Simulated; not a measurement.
## CdTe (F-43m), a vibration from a frozen displacement

Level of theory: DFT PBEsol, scalar-relativistic, plane waves, PAW. Settings: plane waves to 420 eV, k-mesh 8×8×8 (Γ-centred), Gaussian smearing 0.05 eV. Spin–orbit coupling is left out, which matters for the heavy elements here. No spin polarisation. Energies are free energies at this smearing, counted from the undisturbed cell; pressure is positive in compression.

The undisturbed cell (relaxed at this level):

```
CELL_PARAMETERS angstrom
0.00000 3.24467 3.24467
3.24467 0.00000 3.24467
3.24467 3.24467 0.00000
ATOMIC_POSITIONS crystal
Cd 0.00000 0.00000 0.00000
Te 0.75000 0.75000 0.75000
```

Every Te atom is moved by x along the Cartesian unit vector (0.707, 0.707, 0.000); the cell and all other atoms stay fixed. The cell's volume is 68.32 Å³; the moved atoms weigh 127.600 u together and the others 112.414 u. Some rows repeat others by symmetry and weren't run.

```csv
x (Å),ΔE (meV/cell),total force on the moved atoms along the move (eV/Å),pressure (GPa)
-0.1000,22.01,0.4429,0.1491
-0.0875,16.82,0.3864,0.1136
-0.0750,12.34,0.3304,0.0828
-0.0625,8.56,0.2746,0.0568
-0.0500,5.48,0.2193,0.0357
-0.0375,3.08,0.1643,0.0192
-0.0250,1.37,0.1095,0.0074
-0.0125,0.34,0.0547,0.0004
0.0000,0.00,0.0000,-0.0020
0.0125,0.34,-0.0547,0.0004
0.0250,1.37,-0.1095,0.0074
0.0375,3.08,-0.1643,0.0192
0.0500,5.48,-0.2193,0.0357
0.0625,8.56,-0.2746,0.0568
0.0750,12.34,-0.3304,0.0828
0.0875,16.82,-0.3864,0.1136
0.1000,22.01,-0.4429,0.1491
```

**Question.** What frequency belongs to this motion?

**Answer.** The force constant is k = −dF/dx = 4.378 eV/Å², from the parabola through x = -0.0125, 0 and 0.0125. In every cell the moved atoms swing against the rest, so the mass is μ = m₁m₂/(m₁ + m₂) = 59.763 u, and ν̃ = 521.5 cm⁻¹ × √(|k|/μ) = 141 cm⁻¹. To first order in x, and within 1 %, the force on every atom lies along the move and, within each of the two groups, in proportion to the atom's mass, so this is itself a mode at the zone centre of this cell, taken without macroscopic field (the transverse frequency in a polar insulator).

**Question.** How far does the harmonic law reach?

**Answer.** At x = -0.100 Å, kx²/2 = 21.89 meV against the computed 22.01 meV (+0.5 %): the well is still close to harmonic there.

Cost: 9 runs of about 0.76 core-minutes in all, on AMD EPYC 9R45 (Zen 5) (shared hosts).

The computed frequency is that of the transverse optical mode of zincblende CdTe and lies close to the known value. Cd and Te move against each other, so the restoring force comes mainly from stretching and bending the polar covalent bonds between them; the heavy masses on both sides and a force constant that is soft for a tetrahedral semiconductor together keep the frequency low.

The pressure rises with displacement in either direction, so the vibrating lattice pushes outward. This implies that the mode softens as the cell expands, a positive Grüneisen parameter, as expected for a bond-stretching optical mode.

The exact evenness of the energy in x follows from symmetry: a twofold axis reverses this direction, and the cubic term allowed in zincblende vanishes along it. The slight stiffening at large displacement therefore reflects even higher-order terms only. The near-harmonic well doesn't show that anharmonicity is weak in general, since a displacement along a bond would also sample the cubic term, which contributes to phonon decay and to the temperature shift of the line.
